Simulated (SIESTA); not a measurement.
Crystal: CuPt.

```
CELL_PARAMETERS angstrom
1.36230 0.78652 4.24445
-1.36230 0.78652 4.24445
0.00000 -1.57305 4.24445
ATOMIC_POSITIONS crystal
Pt 0.50000 0.50000 0.50000
Cu 0.00000 0.00000 0.00000
```

The cell comes from a database or a generator and needn't be the stable form of this composition.

Base run:

```yaml
Program: SIESTA 5.4.2
Functional: LDA
Potentials_or_basis: PseudoDojo 0.4 standard (LDA files)
Basis: DZP (energy shift 0.003 Ry; two zetas on semicore shells)
Grid_cutoff: 800 Ry
Energy_shift: 0.003 Ry
k_mesh: 11 × 11 × 11
Occupations: fermi-dirac, width 0.05 eV
Spin: no spin polarisation
```

Its results: band gap on the k mesh none (metal or under the smearing width); pressure -8.4 GPa.

**Question.** The run is repeated on the same cell with these changes: functional from LDA to PBEsol; potentials or basis from PseudoDojo 0.4 standard (LDA files) to PseudoDojo 0.4 standard (PBEsol files). What comes out?

**Answer.** Band gap on the k mesh none (metal or under the smearing width); pressure -2.4 GPa.

Caveats: short orbitals over semicore shells can move pressures by several GPa; the basis of atomic orbitals isn't converged, which shifts pressures, moduli and gaps.

Not every run made on this cell is shown here.

Wall times with 2 atoms in the input: LDA band structure, 2.2 min; PBEsol band structure, 2.5 min. They ran on one thread of Intel Xeon 6975P-C (Granite Rapids). Launch command of the longer: `siesta CuPt.fdf > CuPt.out 2>&1`. Each time covers all that its run computed. The hosts were shared with other jobs.
